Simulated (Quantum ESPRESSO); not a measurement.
The system is HfSeS.

```
CELL_PARAMETERS angstrom
3.70204 0.00000 0.00000
-1.85102 3.20606 0.00000
0.00000 0.00000 6.28316
ATOMIC_POSITIONS crystal
Hf 0.00000 0.00000 0.98812
Se 0.33333 0.66667 0.24248
S 0.66667 0.33333 0.76939
```

The cell comes from a database or a generator and needn't be the stable form of this composition.

Base run:

| Quantity | Value |
| --- | --- |
| Program | Quantum ESPRESSO 7.5 |
| Functional | LDA |
| Potentials or basis | GBRV 1.5 LDA |
| Cutoff | 612 eV |
| Density cutoff | 4898 eV |
| k mesh | 8 × 8 × 5 |
| Occupations | fermi-dirac, width 0.05 eV |
| Spin | no spin polarisation |

Its results: band gap on the k mesh 0.69 eV, indirect (least direct gap 1.51 eV); pressure -3.8 GPa; largest force 0.234 eV/Å.

Task: The run is repeated on the same cell with these changes: functional from LDA to PBEsol; potentials or basis from GBRV 1.5 LDA to GBRV 1.5 PBEsol. What comes out?

Result: Band gap on the k mesh 0.75 eV, indirect (least direct gap 1.58 eV); pressure -1.5 GPa; largest force 0.073 eV/Å.

Caveats: spin-orbit coupling is left out, which moves the levels of the heavy elements; some levels on the path didn't converge (some runs); this functional lacks dispersion, which binds the layers, so the pressure and a relaxed spacing across them are unreliable (some runs).

Wall times with 3 atoms in the input: PBEsol band structure, 47 s; LDA band structure, 50 s. They ran on 2 MPI ranks of Intel Xeon 6975P-C (Granite Rapids). This isn't a like-for-like benchmark. The hosts were shared with other jobs.
